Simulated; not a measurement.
**Vacancy hop by nudged elastic band: Te2Ru**

Input:

```yaml
crystal:
  lattice:
    - [10.650046, 0.0, 0.0]
    - [0.0, 6.444873, 0.0]
    - [0.0, 0.0, 8.074432]
  atoms:
    - { symbol: Ru, position: [-0.00063091, 0.00089754, 0.00677571] }
    - { symbol: Ru, position: [0.25069336, 0.49783456, 0.25052974] }
    - { symbol: Te, position: [0.10959013, 0.37121958, 0.0016264] }
    - { symbol: Te, position: [0.38848611, 0.63429161, 0.00452231] }
    - { symbol: Te, position: [0.35764151, 0.13120691, 0.24859557] }
    - { symbol: Te, position: [0.14343857, 0.86806659, 0.25250498] }
    - { symbol: Ru, position: [0.00340014, -0.00651525, 0.49666182] }
    - { symbol: Ru, position: [0.25116033, 0.50338551, 0.75095978] }
    - { symbol: Te, position: [0.10736522, 0.36672368, 0.50206277] }
    - { symbol: Te, position: [0.39011329, 0.6344594, 0.50467262] }
    - { symbol: Te, position: [0.35698301, 0.13186932, 0.75104908] }
    - { symbol: Te, position: [0.14219643, 0.86414648, 0.74655022] }
    - { symbol: Ru, position: [0.4996865, 0.00702464, 0.00551199] }
    - { symbol: Ru, position: [0.74944917, 0.5044777, 0.24925035] }
    - { symbol: Te, position: [0.60731636, 0.36505535, 0.00557924] }
    - { symbol: Te, position: [0.88861183, 0.63150382, -0.00055099] }
    - { symbol: Te, position: [0.85616187, 0.12838939, 0.25259598] }
    - { symbol: Te, position: [0.64370475, 0.86844869, 0.25141983] }
    - { symbol: Ru, position: [0.50447054, -0.00329782, 0.49585957] }
    - { symbol: Ru, position: [0.75268939, 0.49947978, 0.74858026] }
    - { symbol: Te, position: [0.88806743, 0.63315276, 0.50386739] }
    - { symbol: Te, position: [0.85843357, 0.13547712, 0.74822464] }
    - { symbol: Te, position: [0.64248294, 0.87012949, 0.75066975] }
kpoints:
  mp_grid: { grid: [2, 2, 2] }
magnetization:
  spin_polarized: false
scf:
  occupations: { method: fermi_dirac, width: 0.1 }
hamiltonian:
  pseudopotentials: { kind: paw }
  xc: pbe
basis:
  ecutwfc: 420
neb:
  images: 3
  relax_end_points: true
  climbing: true
  f_tol: 0.1
  max_iterations: 40
  order_check: false
  final_atoms:
    - { symbol: Ru, position: [-0.00063091, 0.00089754, 0.00677571] }
    - { symbol: Ru, position: [0.25069336, 0.49783456, 0.25052974] }
    - { symbol: Te, position: [0.10959013, 0.37121958, 0.0016264] }
    - { symbol: Te, position: [0.38848611, 0.63429161, 0.00452231] }
    - { symbol: Te, position: [0.35764151, 0.13120691, 0.24859557] }
    - { symbol: Te, position: [0.14343857, 0.86806659, 0.25250498] }
    - { symbol: Ru, position: [0.00340014, -0.00651525, 0.49666182] }
    - { symbol: Ru, position: [0.25116033, 0.50338551, 0.75095978] }
    - { symbol: Te, position: [0.10736522, 0.36672368, 0.50206277] }
    - { symbol: Te, position: [0.61194341, 0.3695772, 0.49707159] }
    - { symbol: Te, position: [0.35698301, 0.13186932, 0.75104908] }
    - { symbol: Te, position: [0.14219643, 0.86414648, 0.74655022] }
    - { symbol: Ru, position: [0.4996865, 0.00702464, 0.00551199] }
    - { symbol: Ru, position: [0.74944917, 0.5044777, 0.24925035] }
    - { symbol: Te, position: [0.60731636, 0.36505535, 0.00557924] }
    - { symbol: Te, position: [0.88861183, 0.63150382, -0.00055099] }
    - { symbol: Te, position: [0.85616187, 0.12838939, 0.25259598] }
    - { symbol: Te, position: [0.64370475, 0.86844869, 0.25141983] }
    - { symbol: Ru, position: [0.50447054, -0.00329782, 0.49585957] }
    - { symbol: Ru, position: [0.75268939, 0.49947978, 0.74858026] }
    - { symbol: Te, position: [0.88806743, 0.63315276, 0.50386739] }
    - { symbol: Te, position: [0.85843357, 0.13547712, 0.74822464] }
    - { symbol: Te, position: [0.64248294, 0.87012949, 0.75066975] }
```

Launch command:

```bash
dft run input.yaml --threads 4 --pin off --max-ram 8192MiB --backend cpu --events-out ev --progress --plain --runs-dir out
```

Origin of the cell: a database entry, scaled a little.

The cell is 2×1×2 cells of Te2Ru with one Te taken out; atom 10 (Te) hops into the empty site, 2.92 Å away before the end points are relaxed. All atoms were shaken by about 0.02 Å first.

Output (shortened):

```
Warning: neb: disabling space-group detection — the band's intermediate images generally break the endpoint symmetry, so no spatial operation reduces the k-mesh or symmetrises the density, ex […]
Pseudopotentials: kind: paw
Pseudopotential: Ru, paw, valence charge 16, recommended cutoff 420 eV (normal), Ru.paw
Pseudopotential: Te, paw, valence charge 16, recommended cutoff 420 eV (normal), Te.paw
Functional definition: PBE
  exchange = pbe_x(kappa = kappa, mu = beta*pi^2/3)
  correlation = pbe_c(beta = beta)
parallel-image band execution: 3 concurrent image workers
NEB image 0
Crystal: 23 atoms, lattice volume = 554.214 Å³
Basis set: ecut = 420 eV, 10797 PW (Γ), exchange–correlation on 144×90×108 points (8 copies of the dense FFT grid, shifted against one another)
Bands: 221, of which v1, the nominal top of the filled ones, is band 184 counted from 1 (183 counted from 0)
[… 6 lines left out …]
Initial density: superposition of atomic densities (neutral atoms: chi_scale 0, normalization atom), corrected by the library's trained network
Functional: x = pbe(κ = 0.804, μ = 0.219515), c = pbe(β = 0.066725)
SCF iter   1: F=—  HF=-151732.554606 eV  Δρ=4.81e-3  dr2=1.48e-1  defer=36
SCF iter   2: F=—  HF=-151732.565434 eV  Δρ=3.45e-3  dr2=1.82e-1  defer=76
SCF iter   3: F=—  HF=-151732.547336 eV  Δρ=1.40e-3  dr2=2.66e-2  defer=76
[… 4 lines left out …]
SCF iter   8: F=—  HF=-151732.544823 eV  Δρ=1.17e-5  dr2=1.87e-6  defer=73
SCF iter   9: F=—  HF=-151732.544824 eV  Δρ=4.95e-6  dr2=2.23e-7  defer=73
SCF iter  10: F=-151732.544824 eV  HF=-151732.544824 eV  Δρ=2.29e-6  dr2=4.74e-8
NEB iter   1: max|band force component| = 6.259e-1 eV/Å  barrier→ = 1.0710 eV  barrier← = 1.0709 eV  Δτ_max = 0.1964 Å  (53 SCF iters)
NEB iter   2: max|band force component| = 7.765e-1 eV/Å  barrier→ = 1.3809 eV  barrier← = 1.3808 eV  Δτ_max = 0.0995 Å  (27 SCF iters)
NEB iter   3: max|band force component| = 2.115e-1 eV/Å  barrier→ = 0.9939 eV  barrier← = 0.9938 eV  CI = image 2  Δτ_max = 0.0339 Å  (27 SCF iters)
NEB iter   4: max|band force component| = 1.508e-1 eV/Å  barrier→ = 0.9795 eV  barrier← = 0.9794 eV  CI = image 2  Δτ_max = 0.0101 Å  (20 SCF iters)
NEB iter   5: max|band force component| = 8.150e-2 eV/Å  barrier→ = 0.9780 eV  barrier← = 0.9779 eV  CI = image 2  Δτ_max = 0.0000 Å  (18 SCF iters)
--- NEB band (5 images, 5 band iterations, 145 SCF iterations, 84 more in tests of the images' electronic states and relaxations of end points) ---
  forward barrier  = 0.977999 eV
  backward barrier = 0.977886 eV
  lagrangian_above_aufbau_ev (what the smearing adds, to first order; not taken off the barriers): saddle image -0.163124 eV, end points -0.101199 and -0.101536 eV
  climbing image's point = of an order that was not read
  energies are F+E_penalty+E_count in eV, relative to image 0
  image     s (Å)  Δ vs image 0  max|band force component| (eV/Å)
      0    0.0000      0.000000                                 —
      1    0.6023      0.404250                          7.915e-2
  *   2    1.2046      0.977999                          1.268e-2
      3    1.8097      0.399925                          8.150e-2
      4    2.4147      0.000113                                 —
```

The converged band:

| image | path over all atoms (Å) | ΔF (eV) | Te x | y | z (Å) |
| --- | --- | --- | --- | --- | --- |
| 0 | 0.00 | 0.000 | 4.35 | 3.90 | 4.05 |
| 1 | 0.60 | 0.404 | 4.85 | 3.58 | 4.05 |
| 2 | 1.20 | 0.978 | 5.33 | 3.22 | 4.05 |
| 3 | 1.81 | 0.400 | 5.81 | 2.87 | 4.04 |
| 4 | 2.41 | 0.000 | 6.31 | 2.55 | 4.04 |

Highest image (2), forces in eV/Å:

```xyz
23
Lattice="10.650 0.000 0.000 0.000 6.445 0.000 0.000 0.000 8.074" Properties=species:S:1:pos:R:3:forces:R:3 pbc="T T T" image=2
Ru    0.001    0.001    0.008    0.000    0.000    0.000
Ru    2.664    3.145    2.010    0.012   -0.008    0.006
Te    1.213    2.343    0.008   -0.008   -0.005    0.000
Te    4.157    4.074    0.008    0.001    0.000    0.000
Te    3.841    0.803    2.054    0.000    0.010    0.003
Te    1.500    5.535    2.044   -0.002    0.003   -0.002
Ru    0.001    0.001    4.046    0.000    0.000    0.000
Ru    2.664    3.145    6.082    0.012   -0.008   -0.006
Te    1.201    2.345    4.046   -0.008   -0.003    0.000
Te    5.327    3.224    4.045    0.000   -0.001    0.000
Te    3.841    0.803    6.038    0.000    0.010   -0.003
Te    1.500    5.535    6.047   -0.002    0.003    0.002
Ru    5.326    0.001    0.008    0.000    0.000    0.000
Ru    7.988    3.303    2.010   -0.013    0.007    0.006
Te    6.495    2.373    0.008    0.000    0.000    0.000
Te    9.439    4.105    0.008    0.009    0.006    0.000
Te    9.152    0.913    2.044    0.002   -0.003   -0.002
Te    6.812    5.645    2.054    0.001   -0.009    0.003
Ru    5.326    0.001    4.046    0.000    0.000    0.000
Ru    7.988    3.303    6.082   -0.013    0.007   -0.006
Te    9.451    4.102    4.046    0.008    0.003    0.000
Te    9.152    0.913    6.047    0.002   -0.003    0.002
Te    6.812    5.645    6.038    0.001   -0.010   -0.003
```

Barrier of this path: 0.98 eV forwards, 0.98 eV backwards, after 5 band iterations.

Caveats: no moments, though an odd count or open d shells may carry them; no spin-orbit coupling, though heavy elements are present; the k mesh is coarse if the cell is a metal; a small cell with a neutral vacancy and no spin, whose shape can make like sites unlike; the cell is held at a rescaled volume, and strain moves barriers; the hop was drawn among near neighbours and need not be the easiest path; few images and a loose tolerance, and neither the top nor the ends were tested for their order.

It ran for 10 min on 4 threads of Arm Neoverse V2, on a shared host, peak memory 4.2 GiB, from the program's own first density.
